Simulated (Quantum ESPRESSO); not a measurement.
# ZrO2 (Pnma) in Quantum ESPRESSO: band structure with PBE

Aim: the band structure of ZrO2 with PBE.

Everything below comes from runs of Quantum ESPRESSO 7.5. Logs are shortened: lines on timing, memory, paths and dates and some standing lists are left out, and cuts for length are marked.

## Step 1: Starting point

It takes space group Pnma (No. 62, orthorhombic). The conventional cell has a = 7.666 Å, b = 3.448 Å, c = 5.426 Å, α = 90.00°, β = 90.00°, γ = 90.00°. Zr (site symmetry m) has 7 O at 2.07 to 2.25 Å as nearest neighbours. O (site symmetry m) is surrounded by 4 Zr at 2.15 to 2.25 Å. O (site symmetry m) is surrounded by 3 Zr at 2.07 to 2.12 Å.

Measurements of this composition are mostly on another form, of space group No. 14.

## Step 2: Band structure, PBE

pw.in reads:

```
&CONTROL
  calculation = 'scf'
  prefix = 'pwscf'
  outdir = './tmp'
  pseudo_dir = './pseudo'
  tprnfor = .true.
  tstress = .true.
  disk_io = 'low'
/
&SYSTEM
  ibrav = 0
  celldm(1) = 8
  nat = 12
  ntyp = 2
  ecutwfc = 55
  ecutrho = 440
  nbnd = 62
  occupations = 'smearing'
  smearing = 'fd'
  degauss = 0.00367493
/
&ELECTRONS
  conv_thr = 2.4d-09
  electron_maxstep = 120
  mixing_beta = 0.5
/
ATOMIC_SPECIES
Zr    91.2240 Zr_pbe_v1.uspp.F.UPF
O     15.9990 O.pbe-n-kjpaw_psl.0.1.UPF
CELL_PARAMETERS alat
  1.8108518214811   0.0000000000000   0.0000000000000
  0.0000000000000   0.8144220827548   0.0000000000000
  0.0000000000000   0.0000000000000   1.2816690392669
ATOMIC_POSITIONS crystal
Zr     0.1695677000    0.7500000000    0.8560459900
Zr     0.6695677000    0.7500000000    0.6439540100
Zr     0.3304323000    0.2500000000    0.3560459900
Zr     0.8304323000    0.2500000000    0.1439540100
O      0.8900197700    0.7500000000    0.8915542500
O      0.6433636700    0.2500000000    0.8690508400
O      0.1433636700    0.2500000000    0.6309491600
O      0.3900197700    0.7500000000    0.6084457500
O      0.6099802300    0.2500000000    0.3915542500
O      0.8566363300    0.7500000000    0.3690508400
O      0.3566363300    0.7500000000    0.1309491600
O      0.1099802300    0.2500000000    0.1084457500
K_POINTS automatic
4 8 5 0 0 0
```

bands.in reads:

```
&CONTROL
  calculation = 'bands'
  prefix = 'pwscf'
  outdir = './tmp'
  pseudo_dir = './pseudo'
  disk_io = 'low'
  verbosity = 'high'
/
&SYSTEM
  ibrav = 0
  celldm(1) = 8
  nat = 12
  ntyp = 2
  ecutwfc = 55
  ecutrho = 440
  nbnd = 62
  occupations = 'smearing'
  smearing = 'fd'
  degauss = 0.00367493
/
&ELECTRONS
  conv_thr = 1d-08
  electron_maxstep = 120
  mixing_beta = 0.5
  diago_full_acc = .true.
  startingwfc = 'random'
/
ATOMIC_SPECIES
Zr    91.2240 Zr_pbe_v1.uspp.F.UPF
O     15.9990 O.pbe-n-kjpaw_psl.0.1.UPF
CELL_PARAMETERS alat
  1.8108518214811   0.0000000000000   0.0000000000000
  0.0000000000000   0.8144220827548   0.0000000000000
  0.0000000000000   0.0000000000000   1.2816690392669
ATOMIC_POSITIONS crystal
Zr     0.1695677000    0.7500000000    0.8560459900
Zr     0.6695677000    0.7500000000    0.6439540100
Zr     0.3304323000    0.2500000000    0.3560459900
Zr     0.8304323000    0.2500000000    0.1439540100
O      0.8900197700    0.7500000000    0.8915542500
O      0.6433636700    0.2500000000    0.8690508400
O      0.1433636700    0.2500000000    0.6309491600
O      0.3900197700    0.7500000000    0.6084457500
O      0.6099802300    0.2500000000    0.3915542500
O      0.8566363300    0.7500000000    0.3690508400
O      0.3566363300    0.7500000000    0.1309491600
O      0.1099802300    0.2500000000    0.1084457500
K_POINTS crystal
60
 0.0000000000  0.0000000000  0.0000000000 1
 0.0000000000  0.0833333333  0.0000000000 1
 0.0000000000  0.1666666667  0.0000000000 1
 0.0000000000  0.2500000000  0.0000000000 1
 0.0000000000  0.3333333333  0.0000000000 1
 0.0000000000  0.4166666667  0.0000000000 1
 0.0000000000  0.5000000000  0.0000000000 1
 0.0000000000  0.5000000000  0.1250000000 1
 0.0000000000  0.5000000000  0.2500000000 1
 0.0000000000  0.5000000000  0.3750000000 1
 0.0000000000  0.5000000000  0.5000000000 1
 0.0000000000  0.4166666667  0.5000000000 1
 0.0000000000  0.3333333333  0.5000000000 1
 0.0000000000  0.2500000000  0.5000000000 1
 0.0000000000  0.1666666667  0.5000000000 1
 0.0000000000  0.0833333333  0.5000000000 1
 0.0000000000  0.0000000000  0.5000000000 1
 0.0000000000  0.0000000000  0.3750000000 1
 0.0000000000  0.0000000000  0.2500000000 1
 0.0000000000  0.0000000000  0.1250000000 1
 0.0000000000  0.0000000000  0.0000000000 1
 0.1666666667  0.0000000000  0.0000000000 1
 0.3333333333  0.0000000000  0.0000000000 1
 0.5000000000  0.0000000000  0.0000000000 1
 0.5000000000  0.0714285714  0.0000000000 1
 0.5000000000  0.1428571429  0.0000000000 1
 0.5000000000  0.2142857143  0.0000000000 1
 0.5000000000  0.2857142857  0.0000000000 1
 0.5000000000  0.3571428571  0.0000000000 1
 0.5000000000  0.4285714286  0.0000000000 1
 0.5000000000  0.5000000000  0.0000000000 1
 0.5000000000  0.5000000000  0.1250000000 1
 0.5000000000  0.5000000000  0.2500000000 1
 0.5000000000  0.5000000000  0.3750000000 1
 0.5000000000  0.5000000000  0.5000000000 1
 0.5000000000  0.4375000000  0.5000000000 1
 0.5000000000  0.3750000000  0.5000000000 1
 0.5000000000  0.3125000000  0.5000000000 1
 0.5000000000  0.2500000000  0.5000000000 1
 0.5000000000  0.1875000000  0.5000000000 1
 0.5000000000  0.1250000000  0.5000000000 1
 0.5000000000  0.0625000000  0.5000000000 1
 0.5000000000  0.0000000000  0.5000000000 1
 0.5000000000  0.0000000000  0.4000000000 1
 0.5000000000  0.0000000000  0.3000000000 1
 0.5000000000  0.0000000000  0.2000000000 1
 0.5000000000  0.0000000000  0.1000000000 1
 0.5000000000  0.0000000000  0.0000000000 1
 0.0000000000  0.0000000000  0.5000000000 1
 0.1666666667  0.0000000000  0.5000000000 1
 0.3333333333  0.0000000000  0.5000000000 1
 0.5000000000  0.0000000000  0.5000000000 1
 0.5000000000  0.5000000000  0.0000000000 1
 0.3333333333  0.5000000000  0.0000000000 1
 0.1666666667  0.5000000000  0.0000000000 1
 0.0000000000  0.5000000000  0.0000000000 1
 0.0000000000  0.5000000000  0.5000000000 1
 0.1666666667  0.5000000000  0.5000000000 1
 0.3333333333  0.5000000000  0.5000000000 1
 0.5000000000  0.5000000000  0.5000000000 1
```

Potentials or basis: SSSP 1.3 efficiency PBE.

The run is started by

```
$ OMP_NUM_THREADS=1 mpirun -n 2 pw.x -nk 2 -in pw.in > pw.out
$ OMP_NUM_THREADS=1 mpirun -n 2 pw.x -nk 2 -in bands.in > bands.out
```

pw.out:

```text
This program is part of the open-source Quantum ESPRESSO suite
     for quantum simulation of materials; please cite
         "P. Giannozzi et al., J. Phys.:Condens. Matter 21 395502 (2009);
         "P. Giannozzi et al., J. Phys.:Condens. Matter 29 465901 (2017);
         "P. Giannozzi et al., J. Chem. Phys. 152 154105 (2020);
     in publications or presentations arising from this work. More details at

     file O.pbe-n-kjpaw_psl.0.1.UPF: wavefunction(s)  2P renormalized
     Message from routine setup:
     using ibrav=0 with symmetry is DISCOURAGED, use correct ibrav instead

     K-points division:     npool     =       2
     Subspace diagonalization in iterative solution of the eigenvalue problem:
     a serial algorithm will be used

     G-vector sticks info
     --------------------
     sticks:   dense  smooth     PW     G-vecs:    dense   smooth      PW
     Sum        3307    1659    481               150843    53343    8319

     Using Slab Decomposition

     bravais-lattice index     =            0
     lattice parameter (alat)  =       8.0000  a.u.
     unit-cell volume          =     967.7837 (a.u.)^3
     number of atoms/cell      =           12
     number of atomic types    =            2
     number of electrons       =        96.00
     number of Kohn-Sham states=           62
     kinetic-energy cutoff     =      55.0000  Ry
     charge density cutoff     =     440.0000  Ry
     scf convergence threshold =      2.4E-09
     mixing beta               =       0.5000
     number of iterations used =            8  plain     mixing
     Exchange-correlation= SLA  PW   PBX  PBC
                           (   1   4   3   4   0   0   0)

     celldm(1)=   8.000000  celldm(2)=   0.000000  celldm(3)=   0.000000
     celldm(4)=   0.000000  celldm(5)=   0.000000  celldm(6)=   0.000000

     crystal axes: (cart. coord. in units of alat)
               a(1) = (   1.810852   0.000000   0.000000 )
               a(2) = (   0.000000   0.814422   0.000000 )
               a(3) = (   0.000000   0.000000   1.281669 )

     reciprocal axes: (cart. coord. in units 2 pi/alat)
               b(1) = (  0.552226  0.000000  0.000000 )
               b(2) = (  0.000000  1.227865  0.000000 )
               b(3) = (  0.000000  0.000000  0.780233 )

     PseudoPot. # 1 for Zr read from file:
     Zr_pbe_v1.uspp.F.UPF
     Pseudo is Ultrasoft + core correction, Zval = 12.0
     Generated by new atomic code, or converted to UPF format
     Using radial grid of  887 points,  6 beta functions with:
                l(1) =   0
                l(2) =   0
                l(3) =   1
                l(4) =   1
                l(5) =   2
                l(6) =   2
[... 34 lines left out ...]
        11        O      tau(  11) = (   0.6458155   0.6108166   0.1678335  )
        12        O      tau(  12) = (   0.1991579   0.2036055   0.1389916  )

     number of k points=    45  Fermi-Dirac smearing, width (Ry)=  0.0037
                       cart. coord. in units 2pi/alat
        k(    1) = (   0.0000000   0.0000000   0.0000000), wk =   0.0125000
        k(    2) = (   0.0000000   0.0000000   0.1560465), wk =   0.0250000
        k(    3) = (   0.0000000   0.0000000   0.3120931), wk =   0.0250000
        k(    4) = (   0.0000000   0.1534831   0.0000000), wk =   0.0250000
        k(    5) = (   0.0000000   0.1534831   0.1560465), wk =   0.0500000
        k(    6) = (   0.0000000   0.1534831   0.3120931), wk =   0.0500000
[... 37 lines left out ...]
        k(   44) = (  -0.2761131  -0.6139323   0.1560465), wk =   0.0250000
        k(   45) = (  -0.2761131  -0.6139323   0.3120931), wk =   0.0250000

     Dense  grid:   150843 G-vectors     FFT dimensions: ( 100,  48,  72)

     Smooth grid:    53343 G-vectors     FFT dimensions: (  72,  32,  50)

     Check: negative core charge=   -0.000001

     Initial potential from superposition of free atoms

     starting charge      95.9914, renormalised to      96.0000

     negative rho (up, down):  2.435E-01 0.000E+00
     Starting wfcs are   84 randomized atomic wfcs
     Checking if some PAW data can be deallocated...

     Self-consistent Calculation

     iteration #  1     ecut=    55.00 Ry     beta= 0.50
     Davidson diagonalization with overlap
     ethr =  1.00E-02,  avg # of iterations =  2.0

     negative rho (up, down):  2.517E-01 0.000E+00
[... 94 lines left out ...]
     iteration # 12     ecut=    55.00 Ry     beta= 0.50
     Davidson diagonalization with overlap
     ethr =  5.59E-12,  avg # of iterations =  3.7

     negative rho (up, down):  2.614E-01 0.000E+00

     End of self-consistent calculation

          k = 0.0000 0.0000 0.0000 (  6649 PWs)   bands (ev):

   -37.2651 -37.2387 -37.2049 -37.1874 -15.9245 -15.8569 -15.6039 -15.4423
   -15.4183 -15.2615 -15.2064 -15.2046 -15.1467 -15.1234 -15.1108 -15.0774
    -7.2772  -6.4571  -6.1764  -5.8387  -5.7008  -5.5863  -5.3598  -5.2610
     5.4582   5.5766   5.8232   5.9321   6.1604   6.1910   6.2299   7.0448
     7.6770   7.8367   7.9010   7.9488   8.0006   8.1778   8.3585   8.6679
     9.2013   9.3735   9.3873   9.5538   9.5746   9.5781   9.5977   9.8649
    14.2766  14.7085  14.7707  14.9646  15.0644  15.0888  15.8554  16.2237
    16.6440  16.7252  16.7376  16.9322  17.3168  17.4032
[... 476 lines left out ...]
   -37.1981 -37.1981 -37.1981 -37.1981 -15.8592 -15.8592 -15.8592 -15.8592
   -15.3695 -15.3695 -15.3695 -15.3695 -15.2267 -15.2267 -15.2267 -15.2267
    -6.1802  -6.1802  -6.1802  -6.1802  -5.4632  -5.4632  -5.4632  -5.4632
     6.1385   6.1385   6.1385   6.1385   6.6001   6.6001   6.6001   6.6001
     7.9523   7.9523   7.9523   7.9523   8.3468   8.3468   8.3468   8.3468
     8.8263   8.8263   8.8263   8.8263   9.7241   9.7241   9.7241   9.7241
    14.8373  14.8373  14.8373  14.8373  15.8205  15.8205  15.8205  15.8205
    16.8950  16.8950  16.8950  16.8950  17.6642  17.6642

     the Fermi energy is    11.4732 ev

!    total energy              =    -731.80284381 Ry
     estimated scf accuracy    <          1.1E-09 Ry
     smearing contrib. (-TS)   =      -0.00000000 Ry
     internal energy E=F+TS    =    -731.80284381 Ry

     The total energy is F=E-TS. E is the sum of the following terms:
     one-electron contribution =    -145.35759134 Ry
     hartree contribution      =     129.22787471 Ry
     xc contribution           =    -131.38796040 Ry
     ewald contribution        =    -508.18859852 Ry
     one-center paw contrib.   =     -76.09656825 Ry

     convergence has been achieved in  12 iterations

     negative rho (up, down):  2.614E-01 0.000E+00

     Forces acting on atoms (cartesian axes, Ry/au):

     atom    1 type  1   force =     0.00145475   -0.00000000    0.00063163
     atom    2 type  1   force =     0.00145475    0.00000000   -0.00063163
     atom    3 type  1   force =    -0.00145475    0.00000000    0.00063163
     atom    4 type  1   force =    -0.00145475   -0.00000000   -0.00063163
     atom    5 type  2   force =     0.00080987    0.00000000   -0.00128911
     atom    6 type  2   force =    -0.00169946   -0.00000000    0.00186539
     atom    7 type  2   force =    -0.00169946    0.00000000   -0.00186539
     atom    8 type  2   force =     0.00080987    0.00000000    0.00128911
     atom    9 type  2   force =    -0.00080987   -0.00000000   -0.00128911
     atom   10 type  2   force =     0.00169946    0.00000000    0.00186539
     atom   11 type  2   force =     0.00169946   -0.00000000   -0.00186539
     atom   12 type  2   force =    -0.00080987   -0.00000000    0.00128911

     Total force =     0.006694     Total SCF correction =     0.000033

     Computing stress (Cartesian axis) and pressure

     negative rho (up, down):  2.614E-01 0.000E+00
          total   stress  (Ry/bohr**3)                   (kbar)     P=       28.52
   0.00020794   0.00000000   0.00000000           30.59        0.00        0.00
   0.00000000   0.00019516   0.00000000            0.00       28.71        0.00
   0.00000000   0.00000000   0.00017856            0.00        0.00       26.27

=------------------------------------------------------------------------------=
   JOB DONE.
=------------------------------------------------------------------------------=
```

It took 8.4 min on 2 MPI ranks of Arm Neoverse V2, shared host; peak memory 1 GiB.

What came out:

```yaml
Free_energy: -9956.6849 eV
Pressure: 2.9 GPa
Largest_force: 0.065 eV/Å
Band_gap_on_the_k_mesh: 4.14 eV, indirect (least direct gap 4.35 eV)
Band_gap_along_the_path: 4.15 eV, indirect (least direct gap 4.35 eV)
```

Forces on the atoms (eV/Å):
```
Zr   0.037  0.000  0.016
Zr   0.037  0.000 -0.016
Zr  -0.037  0.000  0.016
Zr  -0.037  0.000 -0.016
O    0.021  0.000 -0.033
O   -0.044  0.000  0.048
O   -0.044  0.000 -0.048
O    0.021  0.000  0.033
O   -0.021  0.000 -0.033
O    0.044  0.000  0.048
O    0.044  0.000 -0.048
O   -0.021  0.000  0.033
```

Levels at the corners of the path, in eV from the valence-band top:
```csv
point,band 46,band 47,band 48,band 49,band 50,band 51
Γ,-0.55,-0.53,-0.26,4.15,4.58,4.64
X,-0.42,-0.09,-0.09,4.65,4.65,4.93
S,-0.65,-0.33,-0.33,4.37,4.37,5.03
Y,-0.50,-0.44,-0.44,4.49,4.49,4.94
Γ,-0.55,-0.53,-0.26,4.15,4.58,4.64
Z,-0.61,-0.40,-0.40,4.52,4.52,4.74
U,-0.40,-0.40,-0.40,4.87,4.87,4.87
R,-0.40,-0.40,-0.40,4.69,4.69,4.69
T,-0.56,-0.38,-0.38,4.87,4.87,4.88
Z,-0.61,-0.40,-0.40,4.52,4.52,4.74
Y,-0.50,-0.44,-0.44,4.49,4.49,4.94
T,-0.56,-0.38,-0.38,4.87,4.87,4.88
U,-0.40,-0.40,-0.40,4.87,4.87,4.87
X,-0.42,-0.09,-0.09,4.65,4.65,4.93
S,-0.65,-0.33,-0.33,4.37,4.37,5.03
R,-0.40,-0.40,-0.40,4.69,4.69,4.69
```

Caveat: some levels on the path didn't converge.
